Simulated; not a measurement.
Crystal: NiS.

```
Ni S
1.0
     3.42500    0.00000    0.00000
    -1.71250    2.96614    0.00000
     0.00000    0.00000    5.34000
Ni S
2 2
Direct
  0.00000 0.00000 0.50000
  0.00000 0.00000 0.00000
  0.66667 0.33333 0.75000
  0.33333 0.66667 0.25000
```

Program: an electronic-structure code. Alike in all runs: potentials or basis built-in PAW; spin collinear, ferromagnetic start; cell as given; k mesh 9 × 9 × 5. Hardware: 2 threads of Intel(R) Xeon(R) Processor @ 2.50GHz (Skylake/Cascade Lake), on a shared host.

Task: Order these runs on this cell by their wall time, lowest first.
A. task single point; level PBE; cutoff (eV) 420; smearing gaussian 0.013 eV
B. task band structure; level r2SCAN; cutoff (eV) 500; smearing fermi-dirac 0.05 eV; points for each segment of the path 14
C. task band structure; level BLYP; cutoff (eV) 420; smearing fermi-dirac 0.05 eV; points for each segment of the path 14

Result: A (16 s), C (34 s), B (200 s).

Caveats: the starting moments weren't kept; the magnetic or orbital state may not be the lowest (some runs).
